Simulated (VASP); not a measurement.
Runs of VASP 6.6.1 on K2Se. The structure is cubic, space group Fm-3m (No. 225). Conventional cell: a = 7.676 Å, b = 7.676 Å, c = 7.676 Å, α = 90.00°, β = 90.00°, γ = 90.00°. Around Se (site symmetry m-3m) lie 8 K at 3.32 Å. K (site symmetry -43m) has 4 Se at 3.32 Å as nearest neighbours. 

| task | level | spin | screening parameter | exchange at q = 0 | gap on the mesh (eV) | pressure (GPa) |
| --- | --- | --- | --- | --- | --- | --- |
| single point | HSE06 | SOC, no magnetisation | 0.2 1/A | - | - | 0.2 |
| band structure | HSE03 | off | - | - | (a) | 0.2 |
| band structure | HSE06 | off | 0.2 1/A | - | 3.03 | 0.2 |
| band structure | PBE0 | off | - | truncated | 3.69 | 0.2 |

Alike in all rows: potentials or basis VASP PAW PBE potentials, release 64 (Se, K_sv); cell as given; k mesh 4 × 4 × 4; cutoff (eV) 520; smearing gaussian 0.02 eV.

Problem. Fill in the values left out.

Solution. (a) 2.82.

Caveats: the PAW data sets were made with another functional, which shifts forces and pressure a little.

A k mesh can miss the band edges, and rows without SOC leave out spin-orbit coupling on Se.

Wall time of the runs with 3 atoms in the input: HSE06 single point with spin-orbit coupling, 11 min; PBE0 band structure, 14 min; HSE06 band structure, 15 min; HSE03 band structure, 15 min. They ran on 4 MPI ranks of Intel Xeon 6975P-C (Granite Rapids). This isn't a like-for-like benchmark. The hosts were shared, so the times are rough.
